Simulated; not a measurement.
## Elastic constants of CdAg (Pm-3m), step by step

```yaml
crystal:
  lattice:
    - [3.34481, 0.00000, 0.00000]
    - [0.00000, 3.34481, 0.00000]
    - [0.00000, 0.00000, 3.34481]
  atoms:
    - { symbol: Cd, position: [0.50000, 0.50000, 0.50000] }
    - { symbol: Ag, position: [0.00000, 0.00000, 0.00000] }
```

Computed, not measured; unless marked otherwise by r²SCAN, all-electron LAPW, scalar-relativistic. k mesh 14×14×14, strains of ±0.008, Fermi-Dirac smearing of 0.100 eV, basis error target 1 meV/atom. The cell was relaxed by PAW under this functional.

The cell is cubic and carries a residual pressure of 0.00 GPa at this level. Each strain component that symmetry leaves independent is applied at ±0.008, the ions relax wherever a strain frees them, and the stress (tension positive, GPa) is read. Shears are engineering strains, γ = 2ε.

```
strain    size      σxx      σyy      σzz      σyz     σxz     σxy
    xx  -0.008  -0.7836  -0.6919  -0.6919   0.0000  0.0000  0.0000
    xx  +0.008   0.6961   0.6653   0.6653   0.0000  0.0000  0.0000
    yz  -0.008  -0.0135  -0.0098  -0.0098  -0.4436  0.0000  0.0000
    yz  +0.008  -0.0135  -0.0098  -0.0098   0.4436  0.0000  0.0000
```

A central difference gives one constant, for example C11 ≈ (0.6961 − (-0.7836))/(0.016) = 92.5 GPa; the program then imposes the crystal's symmetry on the whole matrix.

(1) What are the independent elastic constants?

(2) Do they meet the Born conditions?

(3) What moduli does a random aggregate of grains have?

(4) With the density of 9.775 g/cm³, how fast does sound travel, and what Debye temperature follows?

(5) How far do the constants move if PAW replaces LAPW in the same cell?

(6) How far do the constants move if all-electron PAW (datasets made for the crystal) replaces LAPW in the same cell?

(7) How do the constants change if the ions are clamped to the homogeneous strain?

Answers

(1) C11 = 92.5, C12 = 84.8, C44 = 55.5 GPa.

(2) C11 − C12 = 7.7, C11 + 2C12 = 262.1 and C44 = 55.5 GPa must all be positive, so the crystal is elastically stable; that says nothing yet of its phonons.

(3) B = (C11 + 2C12)/3 = 87.4 GPa. G_V = (C11 − C12 + 3C44)/5 = 34.8 and G_R = 5(C11 − C12)C44/(4C44 + 3(C11 − C12)) = 8.7, so G_H = 21.7 GPa. Then E = 9BG/(3B + G) = 60.2 GPa, ν = (3B − 2G)/(6B + 2G) = 0.385 and B/G = 4.02, on the ductile side of Pugh's 1.75 (a rule of thumb).

(4) 

| direction | slow (m/s) | middle (m/s) | fast (m/s) |
| --- | --- | --- | --- |
| [100] | 2382 | 2382 | 3076 |
| [110] | 626 | 2382 | 3840 |
| [111] | 1467 | 1467 | 4062 |

The mean of v⁻³ over directions and branches gives v_m = 1498 m/s and θ_D = (ħ/k_B) v_m (6π²n)^(1/3) = 168 K, n being atoms per volume. Young's modulus spans 11 to 137 GPa over directions, and the universal anisotropy index is 15.05.

(5) 

```json
{"constant": "C11", "LAPW (GPa)": "92.5", "PAW (GPa)": "92.0", "difference": "-0.5"}
{"constant": "C12", "LAPW (GPa)": "84.8", "PAW (GPa)": "84.8", "difference": "0.0"}
{"constant": "C44", "LAPW (GPa)": "55.5", "PAW (GPa)": "55.2", "difference": "-0.3"}
```

(6) 

```tsv
constant	LAPW (GPa)	all-electron PAW (datasets made for the crystal) (GPa)	difference
C11	92.5	92.3	-0.2
C12	84.8	84.9	0.1
C44	55.5	55.3	-0.2
```

(7) None moves by more than 0.3 GPa: by symmetry a homogeneous strain puts no force on these sites.

Caveats: responses of metals move with mesh and smearing; the softest shear constant rests on one k mesh, and a soft shear can herald a distortion on cooling; the frozen-core PAW files of the compared runs were fitted under PBE, their cores solved anew for this functional.

Cost: 4 timed runs behind this (r2SCAN elastic-constant; inputs of 2 atoms) took 89 s to 4.1 min of wall time each, on one thread of Intel Xeon 6975P-C (Granite Rapids). Launch command: `dft run input.yaml --threads 1 --pin off --max-ram 2560MiB --backend cpu --events-out ev --progress --plain --runs-dir out`. The hosts were shared, so the times are rough. The program was a development build.
